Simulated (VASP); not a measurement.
# MoP (P-6m2) in VASP: notebook, part 2 of 2

VASP 6.6.1.

### 3 Relaxation of cell and atoms, PBE

This run uses another cell than the first one, of 14.47 Å³/atom, 1.008 times its volume.

Contents of INCAR:

```
SYSTEM = MoP
ALGO = Normal
EDIFF = 1E-7
EDIFFG = -0.005
ENCUT = 300
GGA = PE
IBRION = 2
ISIF = 3
ISMEAR = 1
LASPH = .True.
LCHARG = .False.
LREAL = .False.
LWAVE = .False.
NELM = 80
NSW = 90
PREC = Accurate
SIGMA = 0.1
```

Contents of KPOINTS:

```
k-points
0
Gamma
  8 8 6
  0 0 0
```

Contents of POSCAR:

```
MoP                                     
1.0
    3.2303404064      0.0000000000      0.0000000000
   -1.6151702032      2.7975568549     -0.0000000000
    0.0000000000      0.0000000000      3.2028833725
  Mo              P             
     1     1
Direct
     0.0000000000000000    0.0000000000000000    0.0000000000000000
     0.3333333332999970    0.6666666667000030    0.5000000000000000
```

Potentials or basis: VASP PAW PBE potentials, release 64 (Mo, P).

Started as:

```bash
$ cat potpaw_PBE.64/Mo/POTCAR potpaw_PBE.64/P/POTCAR > POTCAR
$ mpirun -np 1 vasp_std > vasp.out
```

OUTCAR:

```text
SYSTEM = MoP
   EDIFF = 1E-7
   EDIFFG = -0.005
   ENCUT = 300
   GGA = PE
   IBRION = 2
   ISIF = 3
   ISMEAR = 1
   LASPH = .True.
   LREAL = .False.
   NELM = 80
   NSW = 90
   PREC = Accurate

 ion  position               nearest neighbor table
   1  0.000  0.000  0.000-   2 2.46   2 2.46   2 2.46   2 2.46   2 2.46   2 2.46
   2  0.333  0.667  0.500-   1 2.46   1 2.46   1 2.46   1 2.46   1 2.46   1 2.46

  LATTYP: Found a hexagonal cell.
 ALAT       =     3.2303404064
 C/A-ratio  =     0.9915002661
[... 528 lines left out ...]

  FORCE on cell =-STRESS in cart. coord.  units (eV):
  Direction    XX          YY          ZZ          XY          YZ          ZX
  --------------------------------------------------------------------------------------
  -------------------------------------------------------------------------------------
  Total       -0.0005816     -0.0005816     -0.0047451      0.0000000      0.0000000      0.0000000
  in kB       -0.0321977     -0.0321977     -0.2626737      0.0000000      0.0000000      0.0000000
  external PRESSURE =      -0.1090230 kB  Pullay stress =       0.0000000 kB

 VOLUME and BASIS-vectors are now :
 -----------------------------------------------------------------------------
  energy-cutoff  :      300.00
  volume of cell :       28.94
      direct lattice vectors                 reciprocal lattice vectors
     3.229731407  0.000000000  0.000000000     0.309623270  0.178761078 -0.000000000
    -1.614865703  2.797029446 -0.000000000    -0.000000000  0.357522157  0.000000000
     0.000000000 -0.000000000  3.203902306    -0.000000000  0.000000000  0.312119380

 POSITION                                       TOTAL-FORCE (eV/Angst)
 -----------------------------------------------------------------------------------
      3.22973      0.00000      0.00000         0.000000      0.000000      0.000000
     -0.00000      1.86469      1.60195        -0.000000     -0.000000      0.000000
 -----------------------------------------------------------------------------------
    total drift:                               -0.000000      0.000000      0.000000

  FREE ENERGIE OF THE ION-ELECTRON SYSTEM (eV)
  ---------------------------------------------------
  free  energy   TOTEN  =       -17.6740049530 eV

  energy  without entropy=      -17.6729557485  energy(sigma->0) =      -17.67365522

 reached required accuracy - stopping structural energy minimisation
```

CONTCAR:

```text
MoP
   1.00000000000000
     3.2297314065634808    0.0000000000000000    0.0000000000000000
    -1.6148657032817404    2.7970294455706251   -0.0000000000000000
     0.0000000000000000   -0.0000000000000000    3.2039023056454310
  Mo              P
     1     1
Direct
     1.0000000000000000    0.0000000000000000    0.0000000000000000
     0.3333333332999970    0.6666666667000030    0.5000000000000000

  0.00000000E+00  0.00000000E+00  0.00000000E+00
  0.00000000E+00  0.00000000E+00  0.00000000E+00
```

Run time: 9.2 s. Hardware: 1 thread of Intel Xeon Platinum 8488C (Sapphire Rapids), shared host; peak memory 0.12 GiB.

Results:

```
Free energy               : -17.6740 eV
Energy gained by relaxing : 0.0 meV/atom
Ionic steps               : 2
Pressure after relaxing   : 0.0 GPa
Band gap on the k mesh    : none (metal or under the smearing width)
```

Final structure:
```yaml
crystal:
  lattice:
    - [3.22973, 0.00000, 0.00000]
    - [-1.61487, 2.79703, 0.00000]
    - [0.00000, 0.00000, 3.20390]
  atoms:
    - { symbol: Mo, position: [0.00000, 0.00000, 0.00000] }
    - { symbol: P, position: [0.33333, 0.66667, 0.50000] }
```

Levels at points of the mesh, in eV from the Fermi level:
```
           k point  band 4  band 5  band 6  band 7  band 8  band 9
(0.00, 0.00, 0.00)   -3.41   -0.84    0.10    0.10    4.02    4.02
(0.50, 0.00, 0.00)   -3.83   -1.37   -0.59    1.53    2.16    4.57
(0.00, 0.00, 0.50)   -2.82   -1.82   -1.82    1.12    2.90    2.90
(0.50, 0.00, 0.50)   -4.52   -1.20    1.24    1.63    3.41    4.86
```

Caveat: the cutoff is under 1.25 times the usual one of these potentials, so pressure, stress and relaxed cells hold a basis-set (Pulay) error.

### 4 Relaxation of shape and atoms at fixed volume, PBE (a relaxed cell with its volume scaled by 0.94)

Contents of INCAR:

```
SYSTEM = MoP
ALGO = Normal
EDIFF = 1E-7
EDIFFG = -0.01
ENCUT = 300
GGA = PE
IBRION = 2
ISIF = 4
ISMEAR = 1
LASPH = .True.
LCHARG = .False.
LREAL = .False.
LWAVE = .False.
NELM = 80
NSW = 40
PREC = Accurate
SIGMA = 0.1
```

KPOINTS is that of step 3.

Contents of POSCAR:

```
MoP                                     
1.0
    3.1638000208      0.0000000000      0.0000000000
   -1.5819000104      2.7399311905     -0.0000000000
    0.0000000000     -0.0000000000      3.1384981923
  Mo              P             
     1     1
Direct
     1.0000000000000000    0.0000000000000000    0.0000000000000000
     0.3333333332999970    0.6666666667000030    0.5000000000000000
```

Potentials or basis: VASP PAW PBE potentials, release 64 (Mo, P).

Started as:

```bash
$ cat potpaw_PBE.64/Mo/POTCAR potpaw_PBE.64/P/POTCAR > POTCAR
$ mpirun -np 1 vasp_std > vasp.out
```

OUTCAR:

```text
SYSTEM = MoP
   EDIFF = 1E-7
   EDIFFG = -0.01
   ENCUT = 300
   GGA = PE
   IBRION = 2
   ISIF = 4
   ISMEAR = 1
   LASPH = .True.
   LREAL = .False.
   NELM = 80
   NSW = 40
   PREC = Accurate

 ion  position               nearest neighbor table
   1  0.000  0.000  0.000-   2 2.41   2 2.41   2 2.41   2 2.41   2 2.41   2 2.41
   2  0.333  0.667  0.500-   1 2.41   1 2.41   1 2.41   1 2.41   1 2.41   1 2.41

  LATTYP: Found a hexagonal cell.
 ALAT       =     3.1638000208
 C/A-ratio  =     0.9920027093

  Lattice vectors:

 A1 = (   3.1638000208,   0.0000000000,   0.0000000000)
 A2 = (  -1.5819000104,   2.7399311905,   0.0000000000)
 A3 = (   0.0000000000,   0.0000000000,   3.1384981923)

Analysis of symmetry for initial positions (statically):
=====================================================================
 Subroutine PRICEL returns:
[... 266 lines left out ...]
      1      -4.8482      2.00000
      2       4.9481      2.00000
      3       6.0739      2.00000
      4       6.0739      2.00000
      5       8.6822      2.00000
      6       9.7413     -0.00791
      7       9.7413     -0.00791
      8      13.9590      0.00000
      9      13.9590      0.00000
[... 265 lines left out ...]
 k-point    24 :       0.3750    0.0000    0.3333
  band No.  band energies     occupation
      1      -2.1389      2.00000
      2       2.7491      2.00000
      3       4.4902      2.00000
      4       5.5223      2.00000
      5       7.4093      2.00000
      6      10.1697     -0.00000
      7      10.7519     -0.00000
      8      13.6776      0.00000
      9      14.7816      0.00000

 [... further k-points ...]

------------------------ aborting loop because EDIFF is reached ----------------------------------------

  FORCE on cell =-STRESS in cart. coord.  units (eV):
  Direction    XX          YY          ZZ          XY          YZ          ZX
  --------------------------------------------------------------------------------------
  -------------------------------------------------------------------------------------
  Total        2.7125456      2.7125456      2.7061603      0.0000000      0.0000000      0.0000000
  in kB      159.7412454    159.7412454    159.3652151      0.0000000      0.0000000      0.0000000
  external PRESSURE =     159.6159020 kB  Pullay stress =       0.0000000 kB
[... 17 lines left out ...]
  FREE ENERGIE OF THE ION-ELECTRON SYSTEM (eV)
  ---------------------------------------------------
  free  energy   TOTEN  =       -17.5849674219 eV

  energy  without entropy=      -17.5849937914  energy(sigma->0) =      -17.58497621

 reached required accuracy - stopping structural energy minimisation
```

CONTCAR:

```text
MoP
   1.00000000000000
     3.1492115410215482    0.0000000000000000    0.0000000000000000
    -1.5746057705107741    2.7272971964086730    0.0000000000000000
    -0.0000000000000000    0.0000000000000000    3.1676432444398488
  Mo              P
     1     1
Direct
     0.0000000000000000    0.0000000000000000    1.0000000000000000
     0.3333333332999970    0.6666666667000030    0.5000000000000000

  0.00000000E+00  0.00000000E+00  0.00000000E+00
  0.00000000E+00  0.00000000E+00  0.00000000E+00
```

Wall time 8.3 s (1 thread of Intel Xeon Platinum 8488C (Sapphire Rapids), shared host); peak memory 0.12 GiB.

Results:

| Quantity | Value |
| --- | --- |
| Free energy | -17.5850 eV |
| Energy gained by relaxing | 1.7 meV/atom |
| Ionic steps | 3 |
| Pressure after relaxing | 16.0 GPa |
| Band gap on the k mesh | none (metal or under the smearing width) |

The path:
```
step  energy change (eV)  largest force (eV/Å)  pressure (GPa)
   1              0.0000                0.0000           16.66
   2             -0.0031                0.0000           15.76
   3             -0.0035                0.0000           15.96
```

Final structure:
```
Mo P
1.0
     3.14921    0.00000    0.00000
    -1.57461    2.72730    0.00000
     0.00000    0.00000    3.16764
Mo P
1 1
Direct
  0.00000 0.00000 0.00000
  0.33333 0.66667 0.50000
```

Caveat: the cutoff is under 1.25 times the usual one of these potentials, so pressure, stress and relaxed cells hold a basis-set (Pulay) error.

### 5 Relaxation of shape and atoms at fixed volume, PBE (a relaxed cell with its volume scaled by 0.96)

INCAR is that of step 4.

KPOINTS is that of step 4.

Contents of POSCAR:

```
MoP                                     
1.0
    3.1860810367      0.0000000000      0.0000000000
   -1.5930405183      2.7592271164     -0.0000000000
    0.0000000000     -0.0000000000      3.1606010205
  Mo              P             
     1     1
Direct
     1.0000000000000000    0.0000000000000000    0.0000000000000000
     0.3333333332999970    0.6666666667000030    0.5000000000000000
```

Started as:

```bash
$ cat potpaw_PBE.64/Mo/POTCAR potpaw_PBE.64/P/POTCAR > POTCAR
$ mpirun -np 1 vasp_std > vasp.out
```

Wall time 7.9 s (1 thread of Intel Xeon Platinum 8488C (Sapphire Rapids), shared host); peak memory 0.12 GiB.

It converged, with:

| Item | Value |
| --- | --- |
| Free energy | -17.6341 eV |
| Energy gained by relaxing | 0.7 meV/atom |
| Ionic steps | 3 |
| Pressure after relaxing | 10.0 GPa |
| Band gap on the k mesh | none (metal or under the smearing width) |

Step by step:
```csv
step,energy change (eV),largest force (eV/Å),pressure (GPa)
1,0.0000,0.0000,10.47
2,-0.0013,0.0000,9.92
3,-0.0015,0.0000,10.04
```

Final structure:
```
Mo P
1.0
     3.17654    0.00000    0.00000
    -1.58827    2.75096    0.00000
     0.00000    0.00000    3.17962
Mo P
1 1
Direct
  0.00000 0.00000 0.00000
  0.33333 0.66667 0.50000
```

Levels at points of the mesh, in eV from the Fermi level:
```csv
k point,band 3,band 4,band 5,band 6,band 7,band 8,band 9
"(0.00, 0.00, 0.00)",-3.52,-3.52,-0.92,0.09,0.09,4.20,4.20
"(0.50, 0.00, 0.00)",-4.33,-4.09,-1.33,-0.66,1.65,2.38,4.68
"(0.00, 0.00, 0.50)",-2.90,-2.90,-1.94,-1.94,1.08,3.01,3.01
"(0.50, 0.00, 0.50)",-5.65,-4.69,-1.28,1.36,1.68,3.62,5.12
```

Caveat: the cutoff is under 1.25 times the usual one of these potentials, so pressure, stress and relaxed cells hold a basis-set (Pulay) error.

### 6 Summary

```tsv
task	cell	gap on the mesh (eV)	pressure (GPa)
relaxation of cell and atoms	relaxed	none	0.0
relaxation of shape and atoms at fixed volume	atoms relaxed at fixed volume from: a relaxed cell with its volume scaled by 0.94	none	16.0
relaxation of shape and atoms at fixed volume	atoms relaxed at fixed volume from: a relaxed cell with its volume scaled by 0.96	none	10.0
```

Alike in all rows: level PBE; potentials or basis VASP PAW PBE potentials, release 64 (Mo, P); no spin polarisation; k mesh 8 × 8 × 6; cutoff (eV) 300; smearing methfessel-paxton 0.1 eV.

Caveats: the cutoff is under 1.25 times the usual one of these potentials, so pressure, stress and relaxed cells hold a basis-set (Pulay) error.

Absolute energies hang on the potentials; compare differences alone.
